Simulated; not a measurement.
SiO2: field gradients at two levels of theory

Cell: a computed structure from the Materials Project (it need not be an observed phase), taken as it stands.

Space group P2_1 (No. 4); a = 4.9308, b = 8.1797, c = 5.0051 Å, β = 118.37°.

```csv
site,Wyckoff,site symmetry,x,y,z
Si1,2a,1,0.5815,0.9378,0.3495
Si2,2a,1,0.7458,0.5637,0.3062
O5,2a,1,0.4512,0.9463,0.5902
O6,2a,1,0.6508,0.7507,0.3094
O7,2a,1,0.1091,0.5454,0.5341
O8,2a,1,0.6775,0.5113,0.9694
```

One atom of each set is listed.

First run. The numbers come from a DFT calculation (PBE, plane waves and PAW, scalar-relativistic, 420 eV cutoff, Γ-centred 5×3×5 k-points, Fermi–Dirac smearing 0.02 eV).

| site | V_zz (10²¹ V/m²) | η |
| --- | --- | --- |
| Si1 | 0.40 | 0.53 |
| Si2 | 0.37 | 0.21 |
| O5 | 9.05 | 0.23 |
| O6 | 10.15 | 0.03 |
| O7 | 9.40 | 0.15 |
| O8 | 9.19 | 0.20 |

Second run. The same atoms and settings, except that the functional is r2SCAN and the cutoff is 500 eV.

Question: What does the second run give?

Answer: 

```json
{"site": "Si1", "V_zz": "0.38", "η": "0.56", "change of V_zz": "-0.02"}
{"site": "Si2", "V_zz": "0.36", "η": "0.21", "change of V_zz": "-0.01"}
{"site": "O5", "V_zz": "8.92", "η": "0.22", "change of V_zz": "-0.13"}
{"site": "O6", "V_zz": "10.01", "η": "0.03", "change of V_zz": "-0.14"}
{"site": "O7", "V_zz": "9.27", "η": "0.15", "change of V_zz": "-0.13"}
{"site": "O8", "V_zz": "9.06", "η": "0.20", "change of V_zz": "-0.13"}
```

The largest change of V_zz is on O6, from 10.15 to 10.01. In per cent, |V_zz| changes by -1 on O (all sites that start above 0.5).

For the first run: At this cell the principal stresses reach 5 GPa in size with PBE, which can matter for small gradients. The largest force is 0.3 eV/Å, so the atoms aren't at the calculated equilibrium and relaxing them would move these values.

Run times: of two timed runs behind this (inputs of 12 atoms), the shorter took 31 s of wall time and the longer 63 s, on one thread of Arm Neoverse V1. Launch command: `dft run input.yaml --threads 1 --pin off --max-ram 2560MiB --backend cpu --events-out ev --progress --plain --runs-dir out`. The hosts were shared, so the times are rough. The program was a development build.
